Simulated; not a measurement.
As2O3: a ladder of calculations

Cell of run 1: a computed structure from the Materials Project (it need not be an observed phase), atoms as given.

```cif
data_As2O3
_symmetry_space_group_name_H-M 'P4_2/n:1'
_symmetry_Int_Tables_number 86
_cell_length_a 6.9025
_cell_length_b 6.9025
_cell_length_c 7.8870
_cell_angle_alpha 90.000
_cell_angle_beta 90.000
_cell_angle_gamma 90.000
loop_
_atom_site_label
_atom_site_type_symbol
_atom_site_symmetry_multiplicity
_atom_site_Wyckoff_symbol
_atom_site_fract_x
_atom_site_fract_y
_atom_site_fract_z
As As 8 g 0.7749 0.4529 0.1084
O9 O 8 g 0.6825 0.3419 0.9180
O17 O 4 e 0.0000 0.5000 0.5010
```

One atom of each set is listed.

All runs are DFT with the program (plane waves and PAW, scalar-relativistic unless spin–orbit coupling is named, Γ-centred meshes, Fermi–Dirac smearing where given) in this cell.

Run 1: PBE, atoms as given; 420 eV, 4×4×3 k-points, smearing 0.02 eV.
Run 2: r2SCAN, atoms as given; 500 eV, 4×4×3 k-points, smearing 0.02 eV.
Run 3: PBE, gradients read without the response of the cores, atoms as given; 420 eV, 4×4×3 k-points, smearing 0.02 eV.

```csv
run,As V_zz (η),O9 V_zz (η),O17 V_zz (η)
1,-25.0 (0.15),11.97 (0.46),10.88 (0.64)
2,-26.7 (0.15),12.34 (0.47),11.17 (0.66)
3,?,?,?
```

V_zz in 10²¹ V/m².

Q: Estimate the row of run 3.

A: As: -24.0 (0.15); O9: 12.30 (0.46); O17: 11.18 (0.64). It lies nearest to run 1, from whose tensors on these sites it differs by 1.03 at most (largest principal value of the difference, on As). Taken one at a time, the functional (r2SCAN with its higher cutoff) moves the tensors on these sites by up to 1.67 (largest principal value of the change, on As), the response of the cores by 1.03 (As).

In runs 1, 3 the atoms aren't at the calculated equilibrium (largest force 0.58, 0.58 eV/Å).

Run times: 3 timed runs behind this (inputs of 20 atoms) took 56 s to 1.8 min of wall time each, on one thread of Arm Neoverse V2. Launch command: `dft run input.yaml --threads 1 --pin off --max-ram 2560MiB --backend cpu --events-out ev --progress --plain --runs-dir out`. The hosts were shared with other jobs. The program was a development build.
